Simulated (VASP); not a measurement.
# Find the fault: C, gap renormalisation by electron-phonon coupling

C, Fd-3m (no. 227), 2 atoms in the cell. PBEsol, electron-phonon self-energy by perturbation theory (Fan-Migdal and Debye-Waller); PAW potentials C (PBE set).

The run ends normally, but its results are wrong: change of the fundamental gap at 300 K -492 in place of -354.4 meV; zero-point change of the fundamental gap -467 in place of -344.5 meV.

The input:

INCAR.step1:
```
  PREC = Accurate
  ENCUT = 520
  EDIFF = 1E-8
  LREAL = False
  LASPH = True
  LWAVE = False
  LCHARG = False
  ALGO = Normal
  NELM = 100
  ISMEAR = 0
  SIGMA = 0.01
  EFERMI = MIDGAP
  GGA = PS
  IBRION = 2
  ISIF = 3
  NSW = 60
  EDIFFG = -0.001
```

INCAR.step2:
```
  PREC = Accurate
  ENCUT = 520
  EDIFF = 1E-6
  LREAL = False
  LASPH = True
  LWAVE = False
  LCHARG = False
  ALGO = Normal
  NELM = 100
  ISMEAR = 0
  SIGMA = 0.01
  EFERMI = MIDGAP
  GGA = PS
  IBRION = 6
  NFREE = 2
  POTIM = 0.015
  NSW = 1
  ELPH_POT_GENERATE = True
  ELPH_POT_LATTICE = 0.0000000000 1.7783250637 1.7783250637 1.7783250637 0.0000000000 1.7783250637 1.7783250637 1.7783250637 0.0000000000
  KPAR = 4
```

INCAR.step3:
```
  PREC = Accurate
  ENCUT = 520
  EDIFF = 1E-8
  LREAL = False
  LASPH = True
  LWAVE = False
  LCHARG = False
  ALGO = Normal
  NELM = 100
  ISMEAR = 0
  SIGMA = 0.01
  EFERMI = MIDGAP
  GGA = PS
  ELPH_MODE = RENORM
  ELPH_IGNORE_IMAG_PHONONS = True
  ELPH_SELFEN_TEMPS = 0 100 200 300 400 500 600
  ELPH_SELFEN_DELTA = 0.01
  KPAR = 8
  ELPH_NBANDS = -2
  KPOINTS_OPT_MODE = 2
  ELPH_SELFEN_DW = False
```

KPOINTS.step1:
```
k-points
0
Gamma
  14 14 14
```

KPOINTS.step2:
```
Automatic mesh
0
Gamma
  3 3 3
  0 0 0
```

KPOINTS.step3:
```
Automatic mesh
0
Gamma
  9 9 9
  0 0 0
```

KPOINTS_ELPH:
```
Automatic mesh
0
Gamma
  7 7 7
  0 0 0
```

POSCAR.step1:
```
C
1.0
    0.0000000000      1.7833700000      1.7833700000
    1.7833700000      0.0000000000      1.7833700000
    1.7833700000      1.7833700000      0.0000000000
C
2
Direct
    0.7500000000      0.7500000000      0.7500000000
    0.5000000000      0.5000000000      0.5000000000
```

POSCAR.step2:
```
C
 1.0000000000000000
     0.0000000000000000    3.5566501274101650    3.5566501274101650
     3.5566501274101650    0.0000000000000000    3.5566501274101650
     3.5566501274101650    3.5566501274101650    0.0000000000000000
 C
  16
Direct
  0.3750000000000000  0.3750000000000000  0.3750000000000000
  0.3750000000000001  0.3750000000000001  0.8749999999999999
  0.3750000000000001  0.8750000000000001  0.3749999999999998
  0.3749999999999999  0.8750000000000000  0.8750000000000000
  0.8750000000000001  0.3750000000000001  0.3749999999999998
  0.8750000000000000  0.3749999999999999  0.8750000000000000
  0.8750000000000000  0.8750000000000000  0.3749999999999999
  0.8750000000000000  0.8750000000000000  0.8750000000000000
  0.2500000000000000  0.2500000000000000  0.2500000000000000
  0.2500000000000001  0.2500000000000001  0.7500000000000001
  0.2500000000000001  0.7500000000000001  0.2499999999999999
  0.2500000000000002  0.7500000000000001  0.7499999999999999
  0.7500000000000001  0.2500000000000001  0.2499999999999999
  0.7500000000000001  0.2500000000000002  0.7499999999999999
  0.7500000000000000  0.7500000000000000  0.2500000000000001
  0.7500000000000000  0.7500000000000000  0.7500000000000000
```

Commands (each step's output is kept before the next begins):
```
cat potpaw_PBE.64/C/POTCAR > POTCAR
cp INCAR.step1 INCAR
cp KPOINTS.step1 KPOINTS
cp POSCAR.step1 POSCAR
mpirun -np 8 vasp_std > vasp.out
cp CONTCAR POSCAR
cp INCAR.step2 INCAR
cp KPOINTS.step2 KPOINTS
cp POSCAR.step2 POSCAR
mpirun -np 8 vasp_std > vasp.out
cp CONTCAR_ELPH POSCAR
cp INCAR.step3 INCAR
cp KPOINTS.step3 KPOINTS
mpirun -np 8 vasp_std > vasp.out
```

## Answer

Cause: debye-Waller term left out. Two large terms of opposite sign make up the shift of a level, and only their sum is meaningful.

Changes that mend it:
```
(step 3)
- ELPH_SELFEN_DW = False
```

The working inputs serve as the yardstick here. Their own meshes and cutoffs needn't be converged.

Time and hardware: 3 timed runs behind this (inputs of 2 atoms) took 90 s to 63 min of wall time each, on 8 MPI ranks of Intel Xeon Platinum 8488C (Sapphire Rapids). The hosts were shared, so the times are rough.
